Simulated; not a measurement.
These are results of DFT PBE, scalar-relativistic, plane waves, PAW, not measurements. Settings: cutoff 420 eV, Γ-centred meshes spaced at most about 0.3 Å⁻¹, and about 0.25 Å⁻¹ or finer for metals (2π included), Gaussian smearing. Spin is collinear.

All energies are static (0 K, no zero-point motion).

**Question.** Order these relaxed structures of MnSiIr by energy, lowest first, with the energy over the lowest of them.
A.
(parallel moments up to 3.9 μB)
Space group Pmmm (No. 47). a = 2.755 Å, b = 3.940 Å, c = 5.143 Å, α = 90.00°, β = 90.00°, γ = 90.00°
```csv
atom,site,symmetry,x,y,z
Mn,1e,mmm,0.0000,0.5000,0.0000
Si,1d,mmm,0.5000,0.0000,0.5000
Ir,1g,mmm,0.0000,0.5000,0.5000
```

B.
(parallel moments up to 3.3 μB)
Space group Pnma (No. 62). a = 6.035 Å, b = 3.855 Å, c = 7.240 Å, α = 90.00°, β = 90.00°, γ = 90.00°
```json
{"atom": "Mn", "site": "4c", "symmetry": ".m.", "x": "0.9684", "y": "0.7500", "z": "0.8190"}
{"atom": "Si", "site": "4c", "symmetry": ".m.", "x": "0.2664", "y": "0.2500", "z": "0.8771"}
{"atom": "Ir", "site": "4c", "symmetry": ".m.", "x": "0.6636", "y": "0.2500", "z": "0.9367"}
```

**Answer.** B (0 meV/atom), A (746 meV/atom). Counting Si atoms around Ir and Mn (those within 1.25 times the shortest such distance or 1.15 times the sum of covalent radii, 1.27 where that leaves under three; the shortest distance is added where it exceeds 1.18 times the sum of covalent radii): B has Mn 5, Ir 4; A has Mn 8 from 3.5 Å, Ir 4. Origin: A, invented; B, reached from a Materials Project cell. Shaken at random and relaxed again, B came back.

Spin–orbit coupling, which can matter for Ir, is left out. The magnetic state reached may not be the lowest. Cells without such a test can be saddle points. Some structure types and database cells were kept out of the candidates from the start, so a known form may be missing.
